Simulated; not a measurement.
YSb under strain

Theory: DFT PBE, scalar-relativistic, plane waves, PAW. Run with 420 eV cutoff, 10×10×8 k-mesh, Gaussian smearing of 0.10 eV, no spin polarisation.

Starting point, cell and atoms relaxed:

```
CELL_PARAMETERS angstrom
3.10215 3.10215 0.00000
-3.10215 3.10215 0.00000
0.00000 0.00000 6.20431
ATOMIC_POSITIONS crystal
Y 0.50000 0.50000 0.00000
Y 0.00000 0.00000 0.50000
Sb 0.00000 0.00000 0.00000
Sb 0.50000 0.50000 0.50000
```

Deformation: biaxial strain in the a-b plane, with the length and tilt of c and the atoms relaxed, all within the symmetry that the strain leaves. Energies are extrapolated to zero smearing.

```csv
strain (%),ΔE (meV/atom),a (Å),b (Å),c (Å)
-6.0,132.8,4.124,4.124,6.300
-4.0,54.9,4.212,4.212,6.268
-2.0,12.9,4.299,4.299,6.236
+0.0,0.0,4.387,4.387,6.204
+2.0,10.6,4.475,4.475,6.174
+4.0,40.2,4.563,4.563,6.145
+6.0,84.6,4.650,4.650,6.118
```

(1) What stiffness (1/V) d²E/dε² at zero strain does a cubic fit over all points give?

(2) How does the free axis c answer a small strain?

Answers

(1) A cubic fit gives (1/V) d²E/dε² = 325 GPa at zero strain (twice the biaxial modulus).

(2) Between the innermost points its strain is -0.25 times the applied one.

Wall time of the runs with 4 atoms in the input, where recorded: PBE single point, 8.8 s; PBE cell relaxation (6 runs), 64 to 90 s each. They ran on one thread (processor not recorded). The times give a sense of scale, and aren't a controlled comparison. The program was a development build.
